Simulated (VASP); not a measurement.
Write the native input for VASP 6.6.1 that does the following.

- Task: relaxation of cell and atoms
- Functional: HSE06
- Potentials or basis: VASP PAW PBE potentials, release 64 (P, Al)
- Cutoff: 600 eV
- k mesh: 6 × 6 × 6
- Occupations: gaussian, width 0.02 eV
- Spin: no spin polarisation
- Ladder: gaps
- Grid for exact exchange (PRECFOCK): Fast
- Screening parameter: 0.2 1/A
- Further INCAR settings: ALGO = Normal; EDIFF = 1e-07; IBRION = 2; EDIFFG = -0.01; NSW = 60; ISIF = 3

AlP:

```
P Al
1.0
     0.00000    2.72550    2.72550
     2.72550    0.00000    2.72550
     2.72550    2.72550    0.00000
P Al
1 1
Cartesian
  4.0882 4.0882 4.0882
  0.0000 0.0000 0.0000
```

The input as run:

POSCAR

```
AlP
1.0
    0.0000000000      2.7255000000      2.7255000000
    2.7255000000      0.0000000000      2.7255000000
    2.7255000000      2.7255000000      0.0000000000
P Al
1 1
Direct
    0.7500000000      0.7500000000      0.7500000000
    0.0000000000      0.0000000000      0.0000000000
```

INCAR.step1

```
SYSTEM = AlP
PREC     = Accurate       ! precision mode
ENCUT    = 600            ! plane-wave cutoff, eV
EDIFF    = 1E-5           ! SCF threshold, eV
ISMEAR   = 0              ! smearing method
SIGMA    = 0.02           ! smearing width, eV
LREAL    = .False.        ! projectors in reciprocal space
LASPH    = .True.         ! aspherical terms in the spheres
NELM     = 60             ! most SCF steps
ALGO     = Normal         ! electronic algorithm
LWAVE    = .True.         ! write WAVECAR
LCHARG   = .False.        ! write CHGCAR
GGA      = PE             ! functional
KPAR     = 4
```

INCAR.step2

```
SYSTEM = AlP
PREC     = Accurate       ! precision mode
ENCUT    = 600            ! plane-wave cutoff, eV
EDIFF    = 1E-7           ! SCF threshold, eV
ISMEAR   = 0              ! smearing method
SIGMA    = 0.02           ! smearing width, eV
LREAL    = .False.        ! projectors in reciprocal space
LASPH    = .True.         ! aspherical terms in the spheres
NELM     = 60             ! most SCF steps
ALGO     = Normal         ! electronic algorithm
ISIF     = 3              ! what is computed and relaxed
LWAVE    = .False.        ! write WAVECAR
LCHARG   = .False.        ! write CHGCAR
GGA      = PE             ! functional
LHFCALC  = .True.         ! exact exchange
HFSCREEN = 0.2            ! screening, 1/A
PRECFOCK = Fast         
IBRION   = 2              ! ionic algorithm
NSW      = 60             ! ionic steps
EDIFFG   = -0.01          ! ionic threshold
ISTART   = 1            
KPAR     = 4
```

KPOINTS

```
regular mesh
0
Gamma
  6 6 6
  0 0 0
```

Potentials or basis: VASP PAW PBE potentials, release 64 (P, Al).

The run is started by

```console
$ cat potpaw_PBE.64/P/POTCAR potpaw_PBE.64/Al/POTCAR > POTCAR
$ cp INCAR.step1 INCAR
$ mpirun -np 4 vasp_std > vasp.out
$ cp INCAR.step2 INCAR
$ mpirun -np 4 vasp_std > vasp.out
```

Results of the run:

* Relaxed volume: 20.47 Å³/atom
* Relaxed cell: a = 3.869 Å, b = 3.869 Å, c = 3.869 Å, α = 60.00°, β = 60.00°, γ = 60.00°
* Space group after relaxing (to 0.05 Å): F-43m (No. 216)
* Energy gained by relaxing: 0.7 meV/atom
* Ionic steps: 3
* Pressure after relaxing: 0.0 GPa
* Band gap on the k mesh: 2.30 eV, indirect (least direct gap 4.19 eV)

Caveat: the PAW data sets were made with another functional, which shifts forces and pressure a little.

Wall time 2.7 min on 4 MPI ranks on Intel(R) Xeon(R) Platinum 8488C (Sapphire Rapids) (shared host), peak memory 0.27 GiB a rank.
